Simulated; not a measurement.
# H-2 nuclear quadrupole resonance in Ga₂H₆Se₃O₁₂

Cell: a Materials Project structure (computed, not necessarily an observed phase), atoms as given.

```
CELL_PARAMETERS angstrom
4.69463 2.71045 6.70638
-4.69463 2.71045 6.70638
0.00000 -5.42089 6.70638
ATOMIC_POSITIONS crystal
Ga 0.12311 0.12311 0.12311
Ga 0.62311 0.62311 0.62311
Ga 0.35893 0.35893 0.35893
Ga 0.85893 0.85893 0.85893
H 0.18877 0.71024 0.33243
H 0.71024 0.33243 0.18877
H 0.33243 0.18877 0.71024
H 0.83243 0.21024 0.68877
H 0.21024 0.68877 0.83243
H 0.68877 0.83243 0.21024
H 0.37724 0.65969 0.36180
H 0.65969 0.36180 0.37724
H 0.36180 0.37724 0.65969
H 0.86180 0.15969 0.87724
H 0.15969 0.87724 0.86180
H 0.87724 0.86180 0.15969
Se 0.46480 0.84729 0.91817
Se 0.84729 0.91817 0.46480
Se 0.91817 0.46480 0.84729
Se 0.41817 0.34729 0.96480
Se 0.34729 0.96480 0.41817
Se 0.96480 0.41817 0.34729
O 0.26296 0.01822 0.91690
O 0.01822 0.91690 0.26296
O 0.91690 0.26296 0.01822
O 0.41690 0.51822 0.76296
O 0.51822 0.76296 0.41690
O 0.76296 0.41690 0.51822
O 0.32957 0.98408 0.21789
O 0.98408 0.21789 0.32957
O 0.21789 0.32957 0.98408
O 0.71789 0.48408 0.82957
O 0.48408 0.82957 0.71789
O 0.82957 0.71789 0.48408
O 0.61322 0.96746 0.84769
O 0.96746 0.84769 0.61322
O 0.84769 0.61322 0.96746
O 0.34769 0.46746 0.11322
O 0.46746 0.11322 0.34769
O 0.11322 0.34769 0.46746
O 0.28469 0.61017 0.37861
O 0.61017 0.37861 0.28469
O 0.37861 0.28469 0.61017
O 0.87861 0.11017 0.78469
O 0.11017 0.78469 0.87861
O 0.78469 0.87861 0.11017
```

Atom numbers follow the list; atoms alike are taken as one site, whose name carries the number of the first.

Method: Kohn–Sham DFT, r2SCAN, plane waves and PAW, scalar-relativistic, 500 eV cutoff, Γ-centred 3×3×3 k-points, Fermi–Dirac smearing 0.02 eV.

H-2: I = 1, Q = 2.858 mb (year-2017 value). Static lattice, zero field.

Task: Predict the zero-field H-2 lines of each site.

Result: For I = 1 the lines are ν± = (3/4)|C_Q|(1 ± η/3) and ν₀ = |C_Q|η/2.

```csv
site,atoms,V_zz (10²¹ V/m²),C_Q (MHz),η,line frequencies (MHz)
H5,"5, 6, 7, 8, 9, 10",2.94,0.203,0.15,"0.0150, 0.145, 0.160"
H11,"11, 12, 13, 14, 15, 16",3.36,0.232,0.15,"0.0179, 0.165, 0.183"
```

At H5 and H11 V_zz points along its bond to O (within 2°) in each case.

At this cell the r2SCAN pressure is -6 GPa, so with r2SCAN the cell would shrink if it were relaxed. The entry's cell may itself be off. The largest force is 1.1 eV/Å, so the atoms aren't at the calculated equilibrium and relaxing them would move these values. The lattice is static: at room temperature water may turn and average the couplings of its hydrogen.

Timing: the run behind this (46 atoms in its input) took 1.8 min (wall time) on one thread of Intel Xeon 6975P-C (Granite Rapids). The command was `dft run input.yaml --threads 1 --pin off --max-ram 2560MiB --backend cpu --events-out ev --progress --plain --runs-dir out`. The host was shared, and the program was a development build.
